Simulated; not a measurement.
The system is Te2Pd (Merenskyite).

```xyz
3
Lattice="4.0365 0.0000 0.0000 -2.0183 3.4957 0.0000 0.0000 0.0000 5.1262" Properties=species:S:1:pos:R:3 pbc="T T T"
Te    2.0183    1.1652    3.8446
Te    0.0000    2.3305    1.2815
Pd    0.0000    0.0000    0.0000
```

Program: an electronic-structure code. Alike in all runs: potentials or basis built-in PAW; cell as given. Hardware: 2 threads of Intel(R) Xeon(R) Processor @ 2.50GHz (Skylake/Cascade Lake), with other jobs on the host.

**Question.** Order these runs on this cell by their wall time, lowest first.
A. task single point; level PBE; spin off; k mesh 8 × 8 × 5; cutoff (eV) 420; smearing gaussian 0.027 eV
B. task single point; level PBE; spin off; k mesh 8 × 8 × 5; cutoff (eV) 420; smearing gaussian 0.014 eV
C. task band structure; level r2SCAN; spin SOC, no magnetisation; k mesh 6 × 6 × 4; cutoff (eV) 500; smearing fermi-dirac 0.05 eV; points for each segment of the path 14

**Answer.** B (4.2 s), A (8.5 s), C (160 s).
